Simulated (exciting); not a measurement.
A run of exciting sodium:

File run_exciting.py:

```python
import subprocess
import xml.etree.ElementTree as ET
from ase.io import read
from ase.units import Bohr

atoms = read("AlP.cif")
import spglib
from ase import Atoms
cell, positions, numbers = spglib.find_primitive((atoms.cell[:], atoms.get_scaled_positions(), atoms.numbers), symprec=1e-5)
atoms = Atoms(numbers, cell=cell, scaled_positions=positions, pbc=True)
rmt = {'P': 2.0, 'Al': 2.0}  # bohr
tasks = """
<groundstate do="fromscratch" ngridk="8 8 8" rgkmax="7.5" gmaxvr="14" lmaxapw="10" lmaxmat="10" lmaxvr="8" xctype="GGA_PBE_SOL" stype="Methfessel-Paxton 2" swidth="0.00499791" nempty="10" ValenceRelativity="iora*" epsengy="1e-05" epspot="1e-05" maxscl="60" tforce="true" outputlevel="normal" vdWcorrection="TSvdW"/>
<properties>
  <chargedensityplot>
    <plot3d>
      <box grid="20 20 20">
        <origin coord="0 0 0"/>
        <point coord="1 0 0"/>
        <point coord="0 1 0"/>
        <point coord="0 0 1"/>
      </box>
    </plot3d>
  </chargedensityplot>
  <elfplot>
    <plot3d>
      <box grid="20 20 20">
        <origin coord="0 0 0"/>
        <point coord="1 0 0"/>
        <point coord="0 1 0"/>
        <point coord="0 0 1"/>
      </box>
    </plot3d>
  </elfplot>
  <exccplot>
    <plot3d>
      <box grid="20 20 20">
        <origin coord="0 0 0"/>
        <point coord="1 0 0"/>
        <point coord="0 1 0"/>
        <point coord="0 0 1"/>
      </box>
    </plot3d>
  </exccplot>
  <TSvdW/>
</properties>
"""

root = ET.Element("input")
ET.SubElement(root, "title").text = "AlP"
structure = ET.SubElement(root, "structure", speciespath="./", tshift="false")
crystal = ET.SubElement(structure, "crystal", scale="1.0")
for vector in atoms.cell / Bohr:
    ET.SubElement(crystal, "basevect").text = " ".join(f"{x:.12f}" for x in vector)
symbols = atoms.get_chemical_symbols()
for element in dict.fromkeys(symbols):
    species = ET.SubElement(structure, "species", speciesfile=element + ".xml", rmt=str(rmt[element]))
    for symbol, position in zip(symbols, atoms.get_scaled_positions(wrap=False)):
        if symbol == element:
            ET.SubElement(species, "atom", coord=" ".join(f"{x:.12f}" for x in position))
root.extend(ET.fromstring("<tasks>" + tasks + "</tasks>"))
ET.indent(root)
ET.ElementTree(root).write("input.xml")
subprocess.run(["exciting_smp"], check=True)
```

AlP.cif

```cif
data_AlP
_cell_length_a 5.45100000
_cell_length_b 5.45100000
_cell_length_c 5.45100000
_cell_angle_alpha 90.00000000
_cell_angle_beta 90.00000000
_cell_angle_gamma 90.00000000
_space_group_name_H-M_alt 'F-43m'
_space_group_name_Hall 'F -4 2 3'
_space_group_IT_number 216
loop_
_space_group_symop_operation_xyz
'x,y,z'
'y,-x,-z'
'-x,-y,z'
'-y,x,-z'
'x,-y,-z'
'y,x,z'
'-x,y,-z'
'-y,-x,z'
'z,x,y'
'-z,y,-x'
'z,-x,-y'
'-z,-y,x'
'-z,x,-y'
'z,y,x'
'-z,-x,y'
'z,-y,-x'
'y,z,x'
'-x,-z,y'
'-y,z,-x'
'x,-z,-y'
'-y,-z,x'
'x,z,y'
'y,-z,-x'
'-x,z,-y'
'x,y+1/2,z+1/2'
'y,-x+1/2,-z+1/2'
'-x,-y+1/2,z+1/2'
'-y,x+1/2,-z+1/2'
'x,-y+1/2,-z+1/2'
'y,x+1/2,z+1/2'
'-x,y+1/2,-z+1/2'
'-y,-x+1/2,z+1/2'
'z,x+1/2,y+1/2'
'-z,y+1/2,-x+1/2'
'z,-x+1/2,-y+1/2'
'-z,-y+1/2,x+1/2'
'-z,x+1/2,-y+1/2'
'z,y+1/2,x+1/2'
'-z,-x+1/2,y+1/2'
'z,-y+1/2,-x+1/2'
'y,z+1/2,x+1/2'
'-x,-z+1/2,y+1/2'
'-y,z+1/2,-x+1/2'
'x,-z+1/2,-y+1/2'
'-y,-z+1/2,x+1/2'
'x,z+1/2,y+1/2'
'y,-z+1/2,-x+1/2'
'-x,z+1/2,-y+1/2'
'x+1/2,y,z+1/2'
'y+1/2,-x,-z+1/2'
'-x+1/2,-y,z+1/2'
'-y+1/2,x,-z+1/2'
'x+1/2,-y,-z+1/2'
'y+1/2,x,z+1/2'
'-x+1/2,y,-z+1/2'
'-y+1/2,-x,z+1/2'
'z+1/2,x,y+1/2'
'-z+1/2,y,-x+1/2'
'z+1/2,-x,-y+1/2'
'-z+1/2,-y,x+1/2'
'-z+1/2,x,-y+1/2'
'z+1/2,y,x+1/2'
'-z+1/2,-x,y+1/2'
'z+1/2,-y,-x+1/2'
'y+1/2,z,x+1/2'
'-x+1/2,-z,y+1/2'
'-y+1/2,z,-x+1/2'
'x+1/2,-z,-y+1/2'
'-y+1/2,-z,x+1/2'
'x+1/2,z,y+1/2'
'y+1/2,-z,-x+1/2'
'-x+1/2,z,-y+1/2'
'x+1/2,y+1/2,z'
'y+1/2,-x+1/2,-z'
'-x+1/2,-y+1/2,z'
'-y+1/2,x+1/2,-z'
'x+1/2,-y+1/2,-z'
'y+1/2,x+1/2,z'
'-x+1/2,y+1/2,-z'
'-y+1/2,-x+1/2,z'
'z+1/2,x+1/2,y'
'-z+1/2,y+1/2,-x'
'z+1/2,-x+1/2,-y'
'-z+1/2,-y+1/2,x'
'-z+1/2,x+1/2,-y'
'z+1/2,y+1/2,x'
'-z+1/2,-x+1/2,y'
'z+1/2,-y+1/2,-x'
'y+1/2,z+1/2,x'
'-x+1/2,-z+1/2,y'
'-y+1/2,z+1/2,-x'
'x+1/2,-z+1/2,-y'
'-y+1/2,-z+1/2,x'
'x+1/2,z+1/2,y'
'y+1/2,-z+1/2,-x'
'-x+1/2,z+1/2,-y'
loop_
_atom_site_label
_atom_site_type_symbol
_atom_site_symmetry_multiplicity
_atom_site_Wyckoff_symbol
_atom_site_fract_x
_atom_site_fract_y
_atom_site_fract_z
_atom_site_occupancy
P1 P 4 c 0.2500000000 0.2500000000 0.2500000000 1
Al1 Al 4 a 0.0000000000 0.0000000000 0.0000000000 1
```

Potentials or basis: all-electron LAPW+lo, shipped species files, valence relativity iora*.

Command:

```bash
$ OMP_NUM_THREADS=1 python run_exciting.py
```

Hardware: 1 thread of Arm Neoverse V2, with other jobs on the host.

Q: Estimate the wall time of this run.

A: Wall time 89 s on 1 thread of Arm Neoverse V2, with other jobs on the host, peak memory 0.13 GiB. Counts: scf iterations 12, plane waves 259.
